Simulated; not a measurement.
CaO with Sb replacing O — gradients around a point defect

Defect: Sb replacing O, cell charge -1, 54 atoms; a supercell of CaO (rock salt type, Fm-3m) built from an entry of the Crystallography Open Database (COD), with the ions relaxed around the defect (PBE).

```cif
data_Ca27SbO26
_symmetry_space_group_name_H-M 'Fm-3m'
_symmetry_Int_Tables_number 225
_cell_length_a 14.4390
_cell_length_b 14.4390
_cell_length_c 14.4390
_cell_angle_alpha 90.000
_cell_angle_beta 90.000
_cell_angle_gamma 90.000
loop_
_atom_site_label
_atom_site_type_symbol
_atom_site_symmetry_multiplicity
_atom_site_Wyckoff_symbol
_atom_site_fract_x
_atom_site_fract_y
_atom_site_fract_z
Ca1 Ca 32 f 0.3342 0.8342 0.8342
Ca2 Ca 24 e 0.5000 0.0000 0.8155
Ca6 Ca 48 h 0.8329 0.1671 0.0000
Ca27 Ca 4 a 0.0000 0.5000 0.5000
Sb Sb 4 b 0.5000 0.0000 0.0000
O29 O 48 i 0.6717 0.1717 0.0000
O32 O 32 f 0.8336 0.1664 0.1664
O42 O 24 e 0.0000 0.5000 0.3385
```

One atom of each set is listed; the run and its k-mesh use a cell of 54 atoms with edges of 10.21, 10.21, 10.21 Å.

Method: Kohn–Sham DFT, PBE, plane waves and PAW, scalar-relativistic, 420 eV cutoff, Γ-centred 2×2×2 k-points, Fermi–Dirac smearing 0.01 eV, cell charge -1.

C_Q = eQV_zz/h, which is 24.18 MHz for Q = 1 b and V_zz = 10²¹ V/m²; η = (V_xx − V_yy)/V_zz.

Moments used: Q(121Sb) = -543.0 mb; Q(43Ca) = -40.80 mb; Q(17O) = -25.58 mb.

Question: What gradients do the nuclei at and around the defect feel?

Answer: The run is not spin-polarised.

| site | atoms alike | distance (Å) | to the next image (Å) | V_zz (10²¹ V/m²) | η | C_Q (MHz) |
| --- | --- | --- | --- | --- | --- | --- |
| Sb | 1 | 0.00 | 10.21 | 0.00 | – | 0 |
| Ca2 | 6 | 2.66 | 8.54 | -5.87 | 0.00 | 5.79 |
| O29 | 12 | 3.51 | 6.70 | -1.46 | 0.40 | 0.904 |
| Ca1 | 8 | 4.15 | 7.23 | 0.46 | 0.00 | -0.458 |
| O42 | 6 | 4.89 | 7.59 | -1.63 | 0.00 | 1.01 |
| Ca6 | 12 | 5.38 | 5.38 | -1.30 | 0.28 | 1.28 |
| O32 | 8 | 5.89 | 5.89 | 0.089 | 0.00 | -0.055 |
| Ca27 | 1 | 7.22 | 7.22 | 0.00 | – | 0 |

In the pure host every site is cubic and has no gradient, so all of these come from the defect and its images.

The impurity has 6 Ca at 2.66 Å.

The defect repeats with the cell of 54 atoms, so it feels its images. Ca6, O32 and Ca27 lie about as near to a second image as to the first, so V_zz and η there (zeros too) aren't those beside a lone defect. The relaxation keeps the site symmetry m-3m of the start, so the impurity can't leave its site; a start off the site could end lower. A uniform background compensates the cell's charge. Without spin–orbit coupling (the program notes it for Sb) the gradients can shift by some per cent, and by up to a factor of two, as the program warns. The cell keeps the host's lattice, and with the defect in it the PBE pressure is 5 GPa (in a charged cell this depends on the convention for the mean potential).

The relaxation (5 steps) took 3.1 min of wall time (3.1 min of CPU time) and 1.7 GiB at its peak, on 1 thread of Arm Neoverse V2 (aarch64; 8 cores open to the job, memory cap 3.0 GiB, no GPU), a shared host with a load of 0.7 a core.
